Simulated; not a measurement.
# ZrO2: F on a O site, part 2 of 4

What does F on a O site do to the electrons of ZrO2? The defect is relaxed in a supercell and its densities are compared with the perfect crystal's.

DFT PBE, scalar-relativistic, plane waves, PAW.

## 4. The neutral defect

The input, input.yaml:

```yaml
crystal:
  lattice:
    - [3.5961, -3.5961, -5.177]
    - [3.5961, -3.5961, 5.177]
    - [-7.1922, -7.1922, 0.0]
  atoms:
    - { symbol: Zr, position: [0.012660331, 0.0025132358, 0.0110863126], spin: 0.2 }
    - { symbol: Zr, position: [0.5017942036, 0.4980794239, 0.0008902975] }
    - { symbol: Zr, position: [0.7468658306, 0.7365582922, 0.7390703855], spin: 0.2 }
    - { symbol: Zr, position: [0.2514605395, 0.2475997372, 0.749384864] }
    - { symbol: Zr, position: [0.4985642522, 0.4988519317, 0.4961333927] }
    - { symbol: Zr, position: [-0.0019400655, 0.0027418815, 0.5004482236] }
    - { symbol: Zr, position: [0.2505516208, 0.2508267728, 0.2540269825] }
    - { symbol: Zr, position: [0.7465915077, 0.7513264436, 0.2497657053] }
    - { symbol: Zr, position: [0.7515812038, 0.2590865337, 0.7459221575], spin: 0.2 }
    - { symbol: Zr, position: [0.2502618603, 0.7490035245, 0.7515230163] }
    - { symbol: Zr, position: [0.4988182025, -3.98482e-05, 0.5012150339] }
    - { symbol: Zr, position: [0.0039789344, 0.5031538165, 0.4983810506] }
    - { symbol: Zr, position: [0.246110097, 0.745464004, 0.2517788333] }
    - { symbol: Zr, position: [0.7494958097, 0.2507068754, 0.2488127512] }
    - { symbol: Zr, position: [0.0004774099, 0.4990427875, -0.0013869153] }
    - { symbol: Zr, position: [0.4903082632, -0.0021266286, 0.0042377339], spin: 0.2 }
    - { symbol: F, position: [0.783543799, 0.9657136645, 0.8749245562], spin: 0.2 }
    - { symbol: O, position: [0.277517373, 0.4717468733, 0.8751349345] }
    - { symbol: O, position: [0.520887622, 0.7243061918, 0.6198672141] }
    - { symbol: O, position: [0.0206720572, 0.2267917712, 0.6281543373] }
    - { symbol: O, position: [0.2701787774, 0.4790984726, 0.3751188566] }
    - { symbol: O, position: [0.7719621309, 0.9772773417, 0.3751185331] }
    - { symbol: O, position: [0.0251465142, 0.2285534165, 0.1303345604] }
    - { symbol: O, position: [0.5226455373, 0.7288607026, 0.1220575509] }
    - { symbol: O, position: [0.5341673732, 0.2151573782, 0.8749755164] }
    - { symbol: O, position: [0.0247079062, 0.7247041712, 0.8751618845] }
    - { symbol: O, position: [0.2753350367, 0.9782661521, 0.629147947] }
    - { symbol: O, position: [0.7731002505, 0.4823701153, 0.6217688147] }
    - { symbol: O, position: [0.0210168345, 0.7284699046, 0.3752002517] }
    - { symbol: O, position: [0.5225997149, 0.2269597213, 0.3750934734] }
    - { symbol: O, position: [0.771076759, 0.4740553259, 0.1209686689] }
    - { symbol: O, position: [0.2669050678, 0.9761811394, 0.1282555451] }
    - { symbol: O, position: [0.9697428902, 0.2648494412, 0.8800674974] }
    - { symbol: O, position: [0.4843745787, 0.7794957486, 0.8701906066] }
    - { symbol: O, position: [0.7229061915, 0.0201507488, 0.6318407651] }
    - { symbol: O, position: [0.2247536414, 0.5228601476, 0.6259675164] }
    - { symbol: O, position: [0.4745238727, 0.7762056413, 0.3725078894] }
    - { symbol: O, position: [0.9730330126, 0.2747454386, 0.3777499409] }
    - { symbol: O, position: [0.2265686919, 0.5247134227, 0.1242446147] }
    - { symbol: O, position: [0.7293802104, 0.0266766705, 0.1182193926] }
    - { symbol: O, position: [0.724508411, 0.52099459, 0.8705769815] }
    - { symbol: O, position: [0.2283163022, 0.0247589304, 0.8795005084] }
    - { symbol: O, position: [0.4782056145, 0.2772549601, 0.6251105417] }
    - { symbol: O, position: [0.9783885584, 0.7749245307, 0.6243365278] }
    - { symbol: O, position: [0.2256980861, 0.0261069127, 0.3788901676] }
    - { symbol: O, position: [0.7233894768, 0.5238370421, 0.3713184843] }
    - { symbol: O, position: [0.9744852033, 0.7711274715, 0.1260917003] }
    - { symbol: O, position: [0.4720738049, 0.2711515308, 0.1250067687] }
magnetization:
  spin_polarized: true
basis:
  ecutwfc: 420
  fft_grid_basis: typed
kpoints:
  mp_grid: { grid: [2, 2, 1] }
hamiltonian:
  xc: pbe
  pseudopotentials: { kind: paw }
scf:
  occupations: { method: gaussian, width: 0.05 }
output:
  forces: true
  stress: false
  eigenvalues: true
  bader: true
  write_density: true
  volumetric_format: npy
  populations: true
```

On the command line:

```bash
$ dft run input.yaml --threads 4 --pin off --max-ram 10240MiB --backend cpu --events-out ev --progress --plain --runs-dir out
```

Log:

```text
Warning: RAYON_NUM_THREADS=4 ignored (pool sized by the plan → 4); use --threads N
Engine: dft, aarch64-unknown-linux-gnu
Pseudopotentials: kind: paw
Pseudopotential: Zr, paw, valence charge 12, recommended cutoff 420 eV (normal), Zr.paw
Pseudopotential: F, paw, valence charge 7, recommended cutoff 420 eV (normal), F.paw
Pseudopotential: O, paw, valence charge 6, recommended cutoff 420 eV (normal), O.paw
Functional definition: PBE
  parameter kappa = 0.804
  parameter beta = 0.06672455060314922
  exchange = pbe_x(kappa = kappa, mu = beta*pi^2/3)
  correlation = pbe_c(beta = beta)
Crystal: 48 atoms, lattice volume = 535.589 Å³
Basis set: ecut = 420 eV, 10397 PW (Γ), exchange–correlation on 100×100×144 points (8 copies of the dense FFT grid, shifted against one another)
Bands: 241, of which v1, the nominal top of the filled ones, is band 193 counted from 1 (192 counted from 0)
Symmetry: 1 space group operations
Space group: P1 (ITA 1), of the structure as read, at distance tolerance 8.1e-5 Å
Magnetic group: BNS 1.1 (UNI 1), of the structure as read, at distance tolerance 8.1e-5 Å
k-points: 4
Non-local potential: Zr, projectors of the file, l = 0: 3, l = 1: 2, l = 2: 2, l = 3: 2
Non-local potential: F, projectors of the file, l = 0: 2, l = 1: 2, l = 2: 1
Non-local potential: O, projectors of the file, l = 0: 2, l = 1: 2, l = 2: 1
PAW form: soft (Blöchl's): semilocal exchange-correlation on the pseudo side does not see the compensation charge
PAW one-centre angular grid: Zr, 590 points (default); XC on 64 Gauss nodes
PAW one-centre angular grid: F, 110 points (default); XC on 64 Gauss nodes
PAW one-centre angular grid: O, 110 points (default); XC on 64 Gauss nodes
Initial density: superposition of atomic densities (chi_scale 0.1, normalization cell, long waves kept (reshape's long-wave potential 0.41 eV rms))
Starting moments: Σ|m| = 1 μB on 5 of 48 sites
Initial wavefunctions: pseudopotential atomic-orbital guess
Functional: x = pbe(κ = 0.804, μ = 0.2195149727645171), c = pbe(β = 0.06672455060314922)
SCF iter   1: F=—  HF=-85430.899328 eV  |F-HF|=—  |Δ(HF+E_count)|=         —  Δρ=4.90e-2 (↑4.90e-2 ↓4.54e-2)  dr2=5.90e1  dr2_m=5.51e-2  M=0.028 μB ∫|m|=0.161 μB  β_m=0.30  ethr=3.10e-3  ⟨swp⟩=5.9  Hψ=7195  notcnv=0  defer=77
Mixer restart at iter 1: flushing history
preconditioner: auto → Resta (q_TF=auto, 2.582 Å⁻¹)  ε∞=6.0  [insulator: Δε(μ)=0.298 eV  Ē_g=11.492 eV  σ=0.050 eV  W_gap=0.63  n_scr=144 (ndim 8)  ℏωp=25.7 eV  f_vac=0.000  D(μ)=19.73/eV (n_scr^D=144)  ε∞_Penn≈6.0]
spin=Collinear: Resta preconditioning applied to the charge; magnetization (m = ρ↑ − ρ↓) channel mixes plain (no charge-response kernel on spin).
SCF iter   2: F=—  HF=-85423.114909 eV  |F-HF|=—  |Δ(HF+E_count)|=    7.78e0  Δρ=2.27e-2 (↑2.27e-2 ↓2.16e-2)  dr2=1.55e1  dr2_m=3.50e-2  M=0.037 μB ∫|m|=0.130 μB  β_m=0.40  ethr=3.10e-3  ⟨swp⟩=3.0  Hψ=3460  notcnv=0  defer=247
[... 12 lines left out ...]
SCF iter  15: F=—  HF=-85421.619739 eV  |F-HF|=—  |Δ(HF+E_count)|=   7.12e-8  Δρ=1.76e-6 (↑1.76e-6 ↓1.72e-6)  dr2=8.88e-9  dr2_m=1.21e-8  M=0.003 μB ∫|m|=0.004 μB  β_m=0.99  ethr=3.43e-12  ⟨swp⟩=2.2  Hψ=3484  notcnv=0  defer=284
SCF iter  16: F=—  HF=-85421.619739 eV  |F-HF|=—  |Δ(HF+E_count)|=   6.16e-8  Δρ=1.12e-6 (↑1.12e-6 ↓1.04e-6)  dr2=9.66e-9  dr2_m=3.04e-9  M=0.002 μB ∫|m|=0.002 μB  β_m=0.98  ethr=2.31e-12  ⟨swp⟩=2.8  Hψ=3756  notcnv=0  defer=284
SCF iter  17: F=-85421.619739 eV  HF=-85421.619739 eV  |F-HF|=1.30e-9  |Δ(HF+E_count)|=   1.77e-8  Δρ=4.34e-7 (↑3.89e-7 ↓4.34e-7)  dr2=2.98e-9  dr2_m=1.61e-10  M=0.000 μB ∫|m|=0.000 μB  ethr=2.31e-12  ⟨swp⟩=10.5  Hψ=9170  notcnv=0
SCF 1 converged in 17 iterations: F = -85421.619739 eV  dr2 = 2.98e-9
WARN: the starting moments were not kept: the SCF closed with an absolute magnetisation of 4.9e-4 μB, where they sum to 1 μB in size (5 sites). That is at most 0.1 of that sum. Measured as dr2_m measures the in/out step, that magnetisation stands 4.0e-9 eV from none, at or under the dr2_threshold of 1.0e-7 eV: it is no larger than a step whose dr2_m would equal this threshold. The system may hold no moment; this SCF shows only that its start led to no more than that. To try another start: raise the starting moments (crystal.atoms[].spin, magnetization.per_species, magnetization.initial_magnetization, or on a non-collinear deck that types none of these the spinor_matrix: blocks that start its atoms; where the total moment is fixed, keep their sum and leave initial_magnetization as it is; typed ones take the place of any that the run laid by itself, positive ones on a crystal's lanthanoids without a Hubbard term where scf.initial_density.shell_occupations: [] is typed) or, if the notice of its spin-set hold's release reads "site moments contracting" or "site moments show no strong build", lengthen the hold (scf.mixing.spin_hold: { on: { confirm: 4 } }). Each may lead to a state that holds a moment. A second SCF, from the converged charge density, with the starting moments and any scf.initial_density.shell_occupations laid on it anew, would have followed, and was not run: the deck does not ask for one (magnetization.retry_lost_moments is false, the default). To let it run, set magnetization.retry_lost_moments: true and run the deck again, where that key's refused combinations let it; where memory then withholds it, that run's warning says so.
SCF converged after 17 iterations
Magnetization: 0.0004 μB (192.5002 up, 192.4998 down)
Absolute magnetization: 0.0005 μB (∫|ρ↑−ρ↓|, with the PAW one-centre terms)
Spin contamination: 0.0000 ħ² per cell (⟨S²⟩ above its minimum at these occupations)
Per-site moments (μB) at R_I (Å): [(1.8355181257802638e-5, 0.8418391560074755), (1.4131816346055686e-5, 0.8564316154348813), (1.9456462448961054e-5, 0.8415569809796364), (1.5043553744475805e-5, 0.8560501560450688), (1.2390833086113129e-5, 0.8528042123340581), (1.2703957461767882e-5, 0.853041545523458), (1.3335635592598623e-5, 0.8527041584773813), (1.3575686132377344e-5, 0.8526403285231021), (1.1272795660383967e-5, 0.8489586796886149), (8.725712774888301e-6, 0.8535481464402088), (7.741736375488682e-6, 0.859276509184459), (8.071723445955712e-6, 0.8505451227964483), (8.164305318644599e-6, 0.8506251657522886), (7.791563188097395e-6, 0.8587094212436318), (8.876202252209278e-6, 0.8533092712413173), (1.1319861552391908e-5, 0.8489236964431678), (-2.0413659175292128e-7, 0.8971345224327073), (-1.1118961868326423e-6, 0.8560501560450688), (-1.0469821274832424e-6, 0.8415569809796364), (-9.232461028474848e-7, 0.8592872053708001), (-7.014207068499164e-7, 0.8527041584773813), (-1.0008105344215549e-6, 0.8591039381204256), (-1.0806973678200617e-6, 0.8418391560074755), (-8.992770371629235e-7, 0.8591203399099908), (-1.5283764666554953e-6, 0.8549973164999912), (-2.84278709091005e-8, 0.8533092712413173), (-8.600131603205016e-7, 0.859276509184459), (2.5516050947180266e-7, 0.8489586796886149), (5.109448807759072e-7, 0.8505451227964483), (-4.534201443857055e-7, 0.8632067399674004), (-8.462386702461866e-7, 0.8587094212436318), (2.0502555550974316e-7, 0.8489236964431678), (-6.084488221567358e-7, 0.8620801288976301), (-6.932126029733817e-7, 0.8623043622767259), (-9.845079693610015e-7, 0.8636491965993998), (-6.566211278800274e-7, 0.8517255178236038), (-6.677292697786589e-7, 0.8546035816189423), (-6.2941991432925e-7, 0.8544045441042932), (-6.83235118816681e-7, 0.8515045607006465), (-9.422619157014368e-7, 0.8637869184669438), (-7.101124265493411e-7, 0.8507583827656628), (-6.970573905732816e-7, 0.851161321348971), (-1.0934324348660996e-6, 0.8574146377428854), (-8.786988054958572e-7, 0.8499643621522409), (-9.611315084965006e-7, 0.853041545523458), (-9.69575713159088e-7, 0.8526403285231021), (-8.720268208554598e-7, 0.8502082605421657), (-1.0802630253727371e-6, 0.8573499869277301)]
Free energy (F): -85421.619739 eV
Harris-Foulkes:  -85421.619739 eV  (|F-HF|=1.30e-9)
Internal energy: -85421.598536 eV  (E = F + TS)
E sigma→0 (E₀):  -85421.609137 eV
Entropy (-TS):   -0.021203 eV (-0.442 meV/atom)
Fermi energy:    15.725329 eV
--- Per-component energies (eV) ---
  E_band       = -1098.853504
  E_kinetic    = 11052.898558
  E_local      = -18860.361660  (includes V_loc(G=0)·N_el)
  E_nonlocal   = 2774.061005
  E_hartree    = 6253.292825
  E_xc         = -4999.839330
  E_vxc        = -6136.838402  (∫ρ·V_xc dr)
  E_paw        = -52348.819427  (= ΣΔE_a)
  E_vpaw       = -2435.280393  (= ΣTr[D̂ρ^β])
  E_aug_tail   = 0.079976  (compensation charges beyond the density's cutoff)
  E_ewald      = -29292.910484
  E_smearing   = -0.021203  (= −TS)
  E_closure    = -0.000000  (closes the sum)
  Σ components = -85421.619739   (vs F -85421.619739, Δ=0.00e0)
--- Forces (eV/Å), atoms counted from 1 ---
  atom   1  Zr     0.00351057     0.03924548     0.01269006
  atom   2  Zr    -0.00438641     0.00206075    -0.01807742
  atom   3  Zr     0.00466043    -0.03494117     0.02358217
  atom   4  Zr     0.01622061     0.01475368    -0.02345973
  atom   5  Zr     0.00103309     0.00975007    -0.00148937
  atom   6  Zr    -0.00560134    -0.01474083    -0.00392997
  atom   7  Zr    -0.00725161    -0.01602509    -0.00244723
  atom   8  Zr     0.00022332     0.00241012    -0.00533806
  atom   9  Zr    -0.00531041     0.00244179    -0.01552250
  atom  10  Zr    -0.00972281    -0.01016980     0.01260493
  atom  11  Zr    -0.00894285    -0.01095656     0.00974609
  atom  12  Zr    -0.00558483    -0.00180908    -0.00452435
  atom  13  Zr    -0.00269807    -0.00828169    -0.00410675
  atom  14  Zr    -0.00959283    -0.00116465     0.00577071
  atom  15  Zr     0.01554441     0.00973630     0.01452487
  atom  16  Zr     0.01171610     0.01549271    -0.01326407
  atom  17  F     -0.00474155    -0.01394088     0.02165344
  atom  18  O     -0.00172017    -0.00538066     0.00555430
  atom  19  O     -0.00534293     0.00087312     0.00492433
  atom  20  O     -0.00384565     0.00707424     0.01292634
  atom  21  O      0.00218254     0.00201504     0.01415934
  atom  22  O      0.00410012     0.00133757     0.00194844
  atom  23  O      0.00567618     0.00176503     0.00720213
  atom  24  O      0.00282807    -0.00644324     0.01335690
  atom  25  O     -0.01087380    -0.00390255    -0.01066528
  atom  26  O     -0.00510814    -0.00176317    -0.01462675
  atom  27  O      0.01088228    -0.01369950     0.00607342
  atom  28  O     -0.01296111    -0.00927874    -0.00272602
  atom  29  O      0.00325929    -0.00095923    -0.00275237
  atom  30  O      0.00434276     0.00388262     0.01496044
  atom  31  O     -0.00439392     0.01450191     0.01146334
  atom  32  O      0.01314775     0.00017764    -0.00146071
  atom  33  O     -0.01056344    -0.00107247     0.00688575
  atom  34  O      0.00831702    -0.00775752     0.00619610
  atom  35  O     -0.00587813     0.00377875    -0.00120726
  atom  36  O      0.00627065     0.01121486    -0.01519519
  atom  37  O      0.00475200     0.01121200    -0.01191047
  atom  38  O     -0.00109368    -0.00372105    -0.01545185
  atom  39  O     -0.00401748    -0.00759977    -0.01607516
  atom  40  O      0.00675344     0.00870315    -0.00155290
  atom  41  O     -0.00209293    -0.00901454    -0.00310518
  atom  42  O     -0.00426585     0.00072745     0.00320538
  atom  43  O     -0.00218872    -0.00183004    -0.00280234
  atom  44  O      0.00840383     0.01315248    -0.00219445
  atom  45  O      0.00461812     0.01543758    -0.00019156
  atom  46  O     -0.00002113    -0.00730573    -0.00381238
  atom  47  O     -0.00475954    -0.00270375    -0.00514235
  atom  48  O      0.00451681     0.00271743    -0.00639022
  max |Σ_I F_I| component: 6.61e-6 eV/Å
--- Band table (eV; the first three rows and the last of 8) ---
[... 4 lines left out ...]
--- Löwdin populations: 48 sites ---
  site symbol       q [e]    m [muB]
     0     Zr     10.5674     0.0000
     1     Zr     10.5651     0.0000
     2     Zr     10.5679     0.0000
     3     Zr     10.5654     0.0000
     4     Zr     10.5798     0.0000
     5     Zr     10.5749     0.0000
     6     Zr     10.5805     0.0000
     7     Zr     10.5757     0.0000
     8     Zr     10.5758     0.0000
     9     Zr     10.5695     0.0000
    10     Zr     10.5672     0.0000
    11     Zr     10.5788     0.0000
    12     Zr     10.5790     0.0000
    13     Zr     10.5675     0.0000
    14     Zr     10.5697     0.0000
    15     Zr     10.5758     0.0000
    16      F      7.4309    -0.0000
    17      O      6.6782    -0.0000
    18      O      6.6541    -0.0000
    19      O      6.6740    -0.0000
    20      O      6.6570    -0.0000
    21      O      6.6755    -0.0000
    22      O      6.6541    -0.0000
    23      O      6.6737    -0.0000
    24      O      6.6858    -0.0000
    25      O      6.6861    -0.0000
    26      O      6.6730    -0.0000
    27      O      6.6467    -0.0000
    28      O      6.6627     0.0000
    29      O      6.6774    -0.0000
    30      O      6.6728    -0.0000
    31      O      6.6466    -0.0000
    32      O      6.6895    -0.0000
    33      O      6.6898    -0.0000
    34      O      6.6917    -0.0000
    35      O      6.6719    -0.0000
    36      O      6.6743    -0.0000
    37      O      6.6742    -0.0000
    38      O      6.6718    -0.0000
    39      O      6.6916    -0.0000
    40      O      6.6677    -0.0000
    41      O      6.6678    -0.0000
    42      O      6.6716    -0.0000
    43      O      6.6693    -0.0000
    44      O      6.6703    -0.0000
    45      O      6.6701    -0.0000
    46      O      6.6693    -0.0000
    47      O      6.6717    -0.0000
  spilling = 0.004100 (of n_electrons = 385.000000)
--- Bader charges: 48 sites ---
  site symbol  charge [e]  shift [e]    m [muB]
     0     Zr      2.5825     0.0003     0.0000
     1     Zr      2.5844     0.0002     0.0000
     2     Zr      2.5823     0.0003     0.0000
     3     Zr      2.5843     0.0002     0.0000
     4     Zr      2.5815     0.0003     0.0000
     5     Zr      2.5806     0.0002     0.0000
     6     Zr      2.5808     0.0003     0.0000
     7     Zr      2.5800     0.0003     0.0000
     8     Zr      2.5814     0.0003     0.0000
     9     Zr      2.5837     0.0002     0.0000
    10     Zr      2.5859     0.0001     0.0000
    11     Zr      2.5814     0.0003     0.0000
    12     Zr      2.5812     0.0003     0.0000
    13     Zr      2.5856     0.0001     0.0000
    14     Zr      2.5832     0.0002     0.0000
    15     Zr      2.5811     0.0003     0.0000
    16      F     -0.7999     0.0001     0.0000
    17      O     -1.3171     0.0002     0.0000
    18      O     -1.2971     0.0003     0.0000
    19      O     -1.3109     0.0001     0.0000
    20      O     -1.3131     0.0002     0.0000
    21      O     -1.3095     0.0001     0.0000
    22      O     -1.2972     0.0003     0.0000
    23      O     -1.3108     0.0001     0.0000
    24      O     -1.3049     0.0002     0.0000
    25      O     -1.3054     0.0002     0.0000
    26      O     -1.3058     0.0001     0.0000
    27      O     -1.3050     0.0001     0.0000
    28      O     -1.3016     0.0002     0.0000
    29      O     -1.3130     0.0000     0.0000
    30      O     -1.3060     0.0001     0.0000
    31      O     -1.3048     0.0001     0.0000
    32      O     -1.3107     0.0001     0.0000
    33      O     -1.3107     0.0001     0.0000
    34      O     -1.3141     0.0000     0.0000
    35      O     -1.3031     0.0001     0.0000
    36      O     -1.3073     0.0001     0.0000
    37      O     -1.3072     0.0001     0.0000
    38      O     -1.3031     0.0001     0.0000
    39      O     -1.3143     0.0000     0.0000
    40      O     -1.3081     0.0001     0.0000
    41      O     -1.3080     0.0001     0.0000
    42      O     -1.3071     0.0001     0.0000
    43      O     -1.3047     0.0002     0.0000
    44      O     -1.3036     0.0002     0.0000
    45      O     -1.3034     0.0002     0.0000
    46      O     -1.3048     0.0002     0.0000
    47      O     -1.3073     0.0001     0.0000
  estimated error of the sums over rays = 7.0e-4 e
```

It took 4.4 min on 4 threads of Arm Neoverse N1, shared host; peak memory 2.8 GiB.

Density of the defect cell less that of the perfect one in a lattice plane of the grid's cell (edges 7.26 and 10.17 Å, at 0.978 of the third edge), which holds Zr and F and O.

Values in e/Å³, 12 rows by 8 columns:
```
-0.46  0.00  0.35  0.03 -0.19 -0.14  0.11  0.02
-0.01 -0.08 -0.35 -0.01  0.01 -0.08  0.09  0.11
 0.00 -0.01  0.00  0.01  0.00  0.00 -0.02 -0.01
 0.00  0.00  0.44  0.10  0.00  0.14  0.60  0.00
 0.01 -0.03 -0.54 -0.03  0.08 -0.02 -0.46 -0.02
 0.10 -0.07  0.00  0.03  0.00 -0.04 -0.01  0.05
-0.03  0.03  0.17  0.00 -0.05  0.00  0.05 -0.03
 0.00 -0.04 -0.40 -0.01  0.00  0.01  0.03 -0.03
 0.00  0.00  0.00  0.00  0.00 -0.01 -0.01  0.00
 0.01  0.05  0.61 -0.07  0.00 -0.10 -0.55  0.00
 0.68  0.17 -0.20 -0.09  0.27  0.00  0.44  0.03
 0.36  0.38  0.02  0.35  0.04 -0.23 -0.02 -0.34
```
Columns run along the first of these edges and rows up along the second, over one cell in 8 and 12 even steps from the bottom left corner. Atoms in the plane (fractional): Zr at (0.49, 0.00), F at (0.78, 0.87), O at (0.77, 0.38), O at (0.28, 0.63), O at (0.27, 0.13).

(Part 2 of 4 ends here.)
